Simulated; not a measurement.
A crystal relaxed with r2SCAN+rVV10 in a PAW code has space group Pnma (No. 62) and a = 5.989 Å, b = 5.174 Å, c = 8.514 Å.

```json
{"atom": "Xx", "site": "4c", "x": "0.2551", "y": "0.2500", "z": "0.4169"}
{"atom": "C", "site": "4c", "x": "0.4082", "y": "0.2500", "z": "0.7600"}
{"atom": "O", "site": "8d", "x": "0.9064", "y": "0.0345", "z": "0.8161"}
{"atom": "O", "site": "4c", "x": "0.1009", "y": "0.7500", "z": "0.4111"}
```

r2SCAN gives an indirect gap of 3.69 eV, from Y–Γ (0.51 of the way from Y) to Γ; the least direct gap is 3.76 eV at Γ. The HSE06 gap is indirect, 4.49 eV (Y–Γ (0.50 of the way from Y) to Γ), below the direct gap of 4.57 eV at Γ. Meshes: r2SCAN 4×6×4, HSE06 4×4×2. r2SCAN's ε∞ is 3.2, 4.2 and 4.2 along x, y and z.

Task: Which element is Xx?
A. Sn
B. Si
C. Pb
D. Ge

Result: C. Xx is Pb: PbCO3 (Pnma) from a database of computed structures. Around Pb lie 9 O at 2.59–2.75 Å; around C lie 3 O at 1.29 Å; around O lie 1 C at 1.29 Å and 3 Pb at 2.65–2.69 Å; around O lie 1 C at 1.29 Å and 3 Pb at 2.59–2.75 Å.

Spin-unpolarised throughout; all numbers are computed.

Spin-orbit coupling is left out, which matters wherever the heavy atoms make up the band edges.

Where an edge lies off the special points, it is a point of the mesh or the k point where a search put PBE's edge or least direct gap, reused for the other functionals, whose own edges may lie a little apart.

The meshes of the hybrids are coarse, so their gaps aren't converged to the digits shown.

For a response run the program warns that the ground state's bands aren't all converged, so ε∞ carries an extra error.

Cost: 7 timed runs behind this (inputs of 20 atoms) took 17 s to 3.3 min of wall time each (median 80 s), on one NVIDIA H100 GPU, with 2 threads of AMD EPYC 7R13 (Zen 3). Among them: r2SCAN single point, 17 s; PBE band structure, 30 s; r2SCAN+rVV10 relaxation, 80 s; HSE06 single point, 2.4 min. The times give a sense of scale, and aren't a controlled comparison. The hosts were shared, and the program was a development build.
